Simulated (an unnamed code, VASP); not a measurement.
One calculation of Ga2AsP, two programs

Contents of INCAR:

```
SYSTEM = Ga2AsP
ALGO = Normal ; EDIFF = 1E-7
ENCUT = 520 ; GGA = PE
ISIF = 2 ; ISMEAR = -1
LASPH = .True. ; LCHARG = .False.
LREAL = .False. ; LWAVE = .False.
NBANDS = 26 ; NELM = 100
PREC = Accurate ; SIGMA = 0.05
```

The input KPOINTS:

```
k-points
0
Gamma
  8 8 8
  0 0 0
```

The input POSCAR:

```
Ga2AsP
1.0
    1.9781237871      1.1420703009      6.4597645539
   -1.9781237871      1.1420703009      6.4597645539
    0.0000000000     -2.2841406019      6.4597645539
As Ga P
1 2 1
Direct
    0.8750665300      0.8750665300      0.8750665300
    0.4975089600      0.4975089600      0.4975089600
    0.0024443000      0.0024443000      0.0024443000
    0.3749802200      0.3749802200      0.3749802200
```

input.yaml

```yaml
crystal:
  lattice:
    - [1.9781237871, 1.1420703009, 6.4597645539]
    - [-1.9781237871, 1.1420703009, 6.4597645539]
    - [0.0, -2.2841406019, 6.4597645539]
  atoms:
    - { symbol: As, position: [0.87506653, 0.87506653, 0.87506653] }
    - { symbol: Ga, position: [0.49750896, 0.49750896, 0.49750896] }
    - { symbol: Ga, position: [0.0024443, 0.0024443, 0.0024443] }
    - { symbol: P, position: [0.37498022, 0.37498022, 0.37498022] }
hamiltonian:
  xc: pbe
  pseudopotentials: { kind: paw }
kpoints:
  mp_grid: { grid: [8, 8, 8] }
scf:
  occupations: { method: fermi_dirac, width: 0.05 }
output:
  forces: true
  stress: true
  eigenvalues: true
```

Change from the starting cell: volume scaled by 1.02.

Alike in both runs: task single point; functional PBE; k mesh 8 × 8 × 8; occupations fermi-dirac, width 0.05 eV; no spin polarisation.

|  | VASP | unnamed code |
| --- | --- | --- |
| version | VASP 6.6.1 | unnamed code |
| potentials or method | VASP PAW PBE potentials, release 64 (As, Ga_d, P) | unnamed-code PAW |
| plane-wave cutoff (eV) | 520 | 420 |
| valence electrons in the cell | 36 | 46 |

```csv
,VASP,unnamed code,unnamed code less VASP
gap on the k mesh at the Fermi level (eV),0.85,0.85,+0.003
least direct gap on the mesh (eV),0.85,0.85,+0.003
pressure (GPa),1.2,1.1,-0.09
rms of the force components (eV/Å),0.019,0.014,-0.0051
```

Atom by atom the forces differ by 0.006 eV/Å (rms over components). The two sets of potentials don't hold the same shells in valence.

A k mesh can miss the band edges.

Time and hardware:

- unnamed code: 5.8 s of wall time on 2 threads of an Arm Neoverse V2, started by `dft run input.yaml --threads 2 --pin off --max-ram 5120MiB --backend cpu --events-out ev --progress --plain --runs-dir out`.

Each run was timed once on a host shared with other jobs, which can slow it. A run may also have computed things that aren't shown. The unnamed code was a development build.
